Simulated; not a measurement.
How far is this Ti₂Sn from the hull?

Method: DFT PBE, scalar-relativistic, plane waves, PAW. All cells share a 420 eV cutoff and Γ-centred k meshes spaced about 0.3 Å⁻¹ or finer (0.25 for metals, 2π included). No spin polarisation.

Energies over the elements count from the elements' standard structures at the same level, with no fitted energy shifts. The references include grey tin.

Temperature and zero-point effects are left out. The k mesh leaves some 4 meV/atom of noise in the energy of each metallic cell.

The competitors are the elements and 5 reference phases of this chemical system (from databases or known types: Ti2Sn, Ti2Sn3, Ti3Sn, Ti5Sn3, Ti6Sn5), relaxed at the same level; other known phases may be missing.

The candidate was reached from: Sc2In type (P6_3/mmc).

```xyz
6
Lattice="4.7532 0.0000 0.0000 -2.3766 4.1164 0.0000 0.0000 0.0000 5.6435" Properties=species:S:1:pos:R:3 pbc="T T T"
Ti    0.0000    2.7443    4.2327
Ti    2.3766    1.3721    1.4109
Ti    0.0000    0.0000    0.0000
Ti    0.0000    0.0000    2.8218
Sn    0.0000    2.7443    1.4109
Sn    2.3766    1.3721    4.2327
```

Question: Where does it stand against these competitors?

Answer: Too close to call. Its formation energy is -0.332 eV/atom. The lowest competing mixture at this composition is this:

```json
{"phase": "Ti3Sn", "space group": "Cmcm (No. 63)", "source": "Materials Project", "share of atoms": "0.3333", "ΔE_f (eV/atom)": "-0.300"}
{"phase": "Ti5Sn3", "space group": "P6_3/mcm (No. 193)", "source": "COD", "share of atoms": "0.6667", "ΔE_f (eV/atom)": "-0.350"}
```

The mixture lies at -0.333 eV/atom, and the candidate lies level with it within the noise. The same end was reached from a cell as deposited in COD. It has the Ni2In type.
